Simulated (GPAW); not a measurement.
Crystal: MnI2.

```
I Mn
1.0
     4.16000    0.00000    0.00000
    -2.08000    3.60267    0.00000
     0.00000    0.00000    6.82000
I Mn
2 1
Cartesian
  2.0800 1.2009 5.1150
  0.0000 2.4018 1.7050
  0.0000 0.0000 0.0000
```

Base run:

* Program: GPAW 26.7.0
* Functional: PBEsol
* Potentials or basis: PAW data sets generated in the run's folder for this functional
* Cutoff: 600 eV
* Basis: pw
* k mesh: 6 × 6 × 3
* Occupations: fermi-dirac, width 0.05 eV
* Spin: collinear spin, ferromagnetic start
* Starting moments: [0.0, 0.0, 4.0] μB
* Hubbard terms: Mn d U = 8 eV

Its results: band gap on the k mesh 3.02 eV, indirect (least direct gap 3.23 eV); pressure 0.1 GPa; net moment 5.00 μB per cell; site moments I +0.01; Mn +4.63 μB; largest force 0.093 eV/Å.

Q: The run is repeated on the same cell with these changes: hubbard terms from Mn d U = 8 eV to Mn d U = 1 eV. What comes out?

A: Band gap on the k mesh 1.59 eV, indirect (least direct gap 1.71 eV); pressure -2.0 GPa; net moment 5.00 μB per cell; site moments I +0.06; Mn +4.35 μB; largest force 0.450 eV/Å.

Caveats: spin-orbit coupling is left out, which moves the levels of the heavy elements; the cell's inner coordinates are idealised or old, which leaves forces on the atoms; this functional lacks dispersion, which binds the layers, so the pressure and a relaxed spacing across them are unreliable.

Time and hardware: two timed runs behind this (PBEsol+U band structure; inputs of 3 atoms) took 4 min of wall time each, on one thread of Arm Neoverse V1. The hosts were shared, so the times are rough.
